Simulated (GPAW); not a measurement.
Crystal: MgCdS2.

```xyz
4
Lattice="3.8077 0.0000 0.0000 0.0000 3.8077 0.0000 0.0000 0.0000 5.3857" Properties=species:S:1:pos:R:3 pbc="T T T"
Cd    0.0000    0.0000    0.0000
S     1.9038    1.9038    0.0000
S     0.0000    0.0000    2.6929
Mg    1.9038    1.9038    2.6929
```

The cell comes from a database or a generator and needn't be the stable form of this composition.

| Quantity | Value |
| --- | --- |
| Program | GPAW 26.7.0 |
| Task | relaxation of cell and atoms |
| Functional | PBEsol |
| Dispersion | D3(BJ) |
| Potentials or basis | PAW data sets generated in the run's folder for this functional |
| Cutoff | 800 eV |
| Basis | pw |
| k mesh | 5 × 5 × 4 |
| Occupations | fermi-dirac, width 0.05 eV |
| Spin | no spin polarisation |

At the start: pressure -5.8 GPa; volume 19.52 Å³/atom.

Problem. Where does the relaxation end?

Solution. Over 4 steps the energy falls by 27.8 meV/atom and the volume is 18.08 Å³/atom (-7.4 %); space group P4/mmm (No. 123, to 0.05 Å).

The path:
```csv
step,energy change (eV),largest force (eV/Å),pressure (GPa),volume (Å³)
1,0.0000,0.0000,-5.79,78.08
2,-0.0203,0.0000,-5.31,77.50
3,-0.1101,0.0000,0.66,71.77
4,-0.1113,0.0000,-0.06,72.34
```

Final structure:
```cif
data_structure
_symmetry_space_group_name_H-M 'P 1'
_symmetry_Int_Tables_number 1
_cell_length_a 3.7126
_cell_length_b 3.7126
_cell_length_c 5.2481
_cell_angle_alpha 90.000
_cell_angle_beta 90.000
_cell_angle_gamma 90.000
_cell_volume 72.34
loop_
_atom_site_label
_atom_site_type_symbol
_atom_site_fract_x
_atom_site_fract_y
_atom_site_fract_z
_atom_site_occupancy
Cd1 Cd 0.00000 0.00000 0.00000 1
S1 S 0.50000 0.50000 0.00000 1
S2 S 0.00000 0.00000 0.50000 1
Mg1 Mg 0.50000 0.50000 0.50000 1
```

Caveat: the real-space grid changes only in steps as the cell moves.

Cost: the PBEsol+D3(BJ) cell relaxation behind this (4 atoms in its input) took 2.2 min on one thread of Arm Neoverse V1. The host was shared with other jobs, which can slow a run.
